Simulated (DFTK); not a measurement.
# MnSe in DFTK: convergence with k mesh

The system is MnSe.

```
Se Mn
1.0
     0.00000    2.73429    2.73429
     2.73429    0.00000    2.73429
     2.73429    2.73429    0.00000
Se Mn
1 1
Direct
  0.50000 0.50000 0.50000
  0.00000 0.00000 0.00000
```

The cell is a database's computed one.

* Program: DFTK 0.8.2
* Task: convergence study
* Functional: PBE
* Potentials or basis: in-house norm-conserving set (PBE, scalar relativistic)
* Cutoff: 1306 eV
* k mesh: 1 × 1 × 1
* Occupations: cold, width 0.05 eV
* Spin: collinear spin, ferromagnetic start
* Starting moments: [0.0, 4.0] μB

These are the settings of the first run; the series varies k mesh, with any setting tied to it.

Hardware: 1 thread of Intel(R) Xeon(R) Platinum 8488C (Sapphire Rapids), with other jobs on the host.

**Question.** The values tried are 1 × 1 × 1, 2 × 2 × 2, 4 × 4 × 4, 5 × 5 × 5, 6 × 6 × 6, 7 × 7 × 7, 9 × 9 × 9, 10 × 10 × 10, loosest first. From which on does the energy stay within 1 meV/atom of the tightest run that finished?

**Answer.** From 9 × 9 × 9 on.

| k mesh | energy less the tightest run (meV/atom) | pressure (GPa) | absolute moment (μB) | SCF cycles |
| --- | --- | --- | --- | --- |
| 1 × 1 × 1 | 5629.10 | 36.86 | 4.79 | 71 |
| 2 × 2 × 2 | 478.74 | -13.39 | 3.59 | 13 |
| 4 × 4 × 4 | 15.78 | -2.28 | 4.72 | 19 |
| 5 × 5 × 5 | 2.42 | -3.37 | 4.61 | 13 |
| 6 × 6 × 6 | -1.80 | -3.04 | 4.65 | 13 |
| 7 × 7 × 7 | -3.13 | -2.55 | 4.71 | 13 |
| 9 × 9 × 9 | -0.04 | -2.26 | 4.74 | 13 |
| 10 × 10 × 10 | 0.00 | -1.91 | 4.78 | 13 |

Not settled before the last step: the pressure (to 0.1 GPa), the absolute moment (to 0.02 μB). Meshes of other sizes hit other points, so gaps and Fermi surfaces needn't settle smoothly. The tightest run that finished is the yardstick and may itself not be fully converged.

Caveat, for the tightest run too: a cell with one magnetic atom can't hold antiferromagnetic order, which such compounds often take; semilocal functionals often make such compounds metallic where correlation or magnetic order opens a gap, which also shifts bond lengths.

Run times: 8 timed runs behind this took 30 s to 4.3 min of wall time each (median 99 s), on one thread of Intel Xeon Platinum 8488C (Sapphire Rapids). Launch command: `julia --threads=1 run.jl`. The machines were shared with other jobs, which can slow a run.
